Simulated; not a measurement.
## Strain response of YB$_{2}$

The calculation used an electronic-structure code, DFT PBEsol, scalar-relativistic, plane waves, PAW. (420 eV cutoff, 15×15×12 k-mesh, Gaussian smearing of 0.10 eV, no spin polarisation)

Starting point, cell and atoms relaxed:

```xyz
3
Lattice="3.2725 0.0000 0.0000 -1.6363 2.8341 0.0000 0.0000 0.0000 3.8258" Properties=species:S:1:pos:R:3 pbc="T T T"
Y     0.0000    0.0000    0.0000
B     0.0000    1.8894    1.9129
B     1.6363    0.9447    1.9129
```

Deformation: c alone is stretched, the rest of the cell is held and the atoms relax, all within the symmetry that the strain leaves. Energies are extrapolated to zero smearing.

| strain (%) | ΔE (meV/atom) | a (Å) | b (Å) | c (Å) |
| --- | --- | --- | --- | --- |
| -6.0 | 51.3 | 3.273 | 3.273 | 3.596 |
| -4.0 | 21.9 | 3.273 | 3.273 | 3.673 |
| -2.0 | 5.2 | 3.273 | 3.273 | 3.749 |
| +0.0 | 0.0 | 3.273 | 3.273 | 3.826 |
| +2.0 | 5.0 | 3.273 | 3.273 | 3.902 |
| +4.0 | 19.0 | 3.273 | 3.273 | 3.979 |
| +6.0 | 41.4 | 3.273 | 3.273 | 4.055 |

Question: What stiffness (1/V) d²E/dε² at zero strain does a cubic fit over all points give?

Answer: A cubic fit gives (1/V) d²E/dε² = 349 GPa at zero strain (the elastic constant along c at held a and b).

Time and hardware: 7 of the runs behind this (PBEsol single point; inputs of 3 atoms) took 2.3 to 6.5 s of wall time each (median 2.4 s), on one thread (processor not recorded). Launch command of the longest: `dft run input.yaml --threads 1 --pin off --max-ram 1331MiB --backend cpu --events-out ev --progress --plain --runs-dir out`. The program was a development build.
